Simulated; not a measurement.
Crystal: BiClO.

```
CELL_PARAMETERS angstrom
3.88551 0.00000 0.00000
0.00000 3.88551 0.00000
0.00000 0.00000 7.34890
ATOMIC_POSITIONS crystal
Bi 0.00000 0.50000 0.67096
Bi 0.50000 0.00000 0.32904
Cl 0.50000 0.00000 0.85280
Cl 0.00000 0.50000 0.14720
O 0.50000 0.50000 0.50000
O 0.00000 0.00000 0.50000
```

Base run:

| Item | Value |
| --- | --- |
| Program | unnamed code |
| Functional | LDA |
| Potentials or basis | built-in PAW |
| Cutoff | 420 eV (not typed: the program's choice for these potentials) |
| k mesh | 7 × 7 × 4 |
| Occupations | fermi-dirac, width 0.05 eV |
| Spin | no spin polarisation |

Its results: band gap on the k mesh 2.49 eV, indirect (least direct gap 2.85 eV); pressure -3.1 GPa; largest force 0.120 eV/Å.

Task: After a change of settings the same cell gave: band gap on the k mesh 2.52 eV, indirect (least direct gap 2.92 eV); pressure -0.2 GPa; largest force 0.097 eV/Å. Which change was it?
A. k mesh from 7 × 7 × 4 to 5 × 5 × 3; spin from no spin polarisation to spin-orbit coupling, no magnetisation; potential files from those of the base run to others of the same set
B. functional from LDA to PBEsol
C. functional from LDA to RPBE

Result: B.

PBEsol binds less tightly than LDA, so the same cell stands under more pressure.

Caveats: spin-orbit coupling is left out, which as a rule narrows the gap of such compounds by several tenths of an eV; the PAW data sets come from PBE, with cores solved anew for the run's functional, which leaves a small shift of forces and pressure.

Runs at the PBE level aren't shown here.

Wall-clock times with 6 atoms in the input: PBEsol band structure, 6.2 s; RPBE band structure, 10 s; LDA band structure, 22 s; LDA band structure with spin-orbit coupling, 68 s. They ran on 2 threads of various Arm Neoverse and Intel Xeon processors. Launch command: `dft run input.yaml --threads 2 --pin off --max-ram 5632MiB --backend cpu --events-out ev --progress --plain --runs-dir out`. This isn't a like-for-like benchmark. The hosts were shared, so the times are rough. The program was a development build.
